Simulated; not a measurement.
LaP under changes of volume

One of the cells (27.339 Å³/atom); the others are scaled copies at fixed shape and fractional positions:

```
CELL_PARAMETERS angstrom
0.00000 3.01250 3.01250
3.01250 0.00000 3.01250
3.01250 3.01250 0.00000
ATOMIC_POSITIONS crystal
La 0.00000 0.00000 0.00000
P 0.50000 0.50000 0.50000
```

```yaml
Program: an electronic-structure code
Functional: PBEsol
Potentials_or_basis: all-electron LAPW, scalar-relativistic
Cutoff: 152 eV (chosen from the basis error)
Basis_error_allowed: 0.001 eV/atom
k_mesh: 8 × 8 × 8
Occupations: fermi-dirac, width 0.05 eV
Spin: no spin polarisation
```

```tsv
volume (Å³/atom)	energy over the lowest point (meV/atom)	pressure (GPa)
25.699	9.98	3.2
26.245	?	?
26.792	0.00	-0.2
27.339	3.17	-1.7
27.886	11.14	-3.0
28.432	23.50	-4.2
28.979	39.83	-5.3
```

What does the run at 26.245 Å³/atom give?

Energy over the lowest point 2.09 meV/atom; pressure 1.4 GPa.

Worked out: A Birch-Murnaghan fit of order 3 (a polynomial in V^(-2/3)) to the other rows has its minimum at 26.73 Å³/atom with B0 = V·E''(V) = 76 GPa and B' = 3.6. It gives 2.10 meV/atom at 26.245 Å³/atom, against the run's 2.09, and -dE/dV = 1.4 GPa, against 1.4.

Energies are extrapolated to zero smearing.

Time and hardware: 7 timed runs behind this (PBEsol single point; inputs of 2 atoms) needed 2.4 to 2.6 s of wall time each (median 2.5 s), on 2 threads of AMD EPYC 7R43 (Zen 3). Launch command: `dft run input.yaml --threads 2 --pin off --max-ram 6144MiB --backend cpu --events-out ev --progress --plain --runs-dir out`. The hosts were shared, and the program was a development build.
